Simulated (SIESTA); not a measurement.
MnO:

```
Mn O
1.0
     4.44400    0.00000    0.00000
     0.00000    4.44400    0.00000
     0.00000    0.00000    4.44400
Mn O
4 4
Direct
  0.00000 0.00000 0.00000
  0.00000 0.50000 0.50000
  0.50000 0.00000 0.50000
  0.50000 0.50000 0.00000
  0.50000 0.00000 0.00000
  0.00000 0.50000 0.00000
  0.00000 0.00000 0.50000
  0.50000 0.50000 0.50000
```

Base run:

| Property | Result |
| --- | --- |
| Program | SIESTA 5.4.2 |
| Functional | PBE |
| Potentials or basis | PseudoDojo 0.4 standard (PBE files) |
| Basis | DZP (energy shift 0.003 Ry; two zetas on semicore shells) |
| Grid cutoff | 800 Ry |
| Energy shift | 0.003 Ry |
| k mesh | 6 × 6 × 6 |
| Occupations | fermi-dirac, width 0.05 eV |
| Spin | collinear spin, zero start |
| Starting moments | [0.0, 0.0, 0.0, 0.0, 0.0, 0.0, 0.0, 0.0] μB |

Its results: band gap on the k mesh none (metal or under the smearing width); pressure -33.3 GPa; net moment 0.00 μB per cell.

The run is repeated on the same cell with these changes: spin from collinear spin, zero start to collinear spin, ferromagnetic start; moments at the start from [0.0, 0.0, 0.0, 0.0, 0.0, 0.0, 0.0, 0.0] to [4.0, 4.0, 4.0, 4.0, 0.0, 0.0, 0.0, 0.0]. What comes out?

Band gap on the k mesh none (metal or under the smearing width); pressure 2.0 GPa; net moment 19.34 μB per cell; site moments Mn +4.66; O +0.18 μB.

Caveats: short orbitals over semicore shells can move pressures by several GPa; the basis of atomic orbitals isn't converged, which shifts pressures, moduli and gaps; semilocal functionals often make such compounds metallic where correlation or magnetic order opens a gap, which also shifts bond lengths; the pressure on the cell as given is tens of GPa (some runs).

Run times: of two timed runs behind this (inputs of 8 atoms), the shorter needed 4.4 min of wall time and the longer 5 min, on one thread of Arm Neoverse V1. The hosts were shared with other jobs.
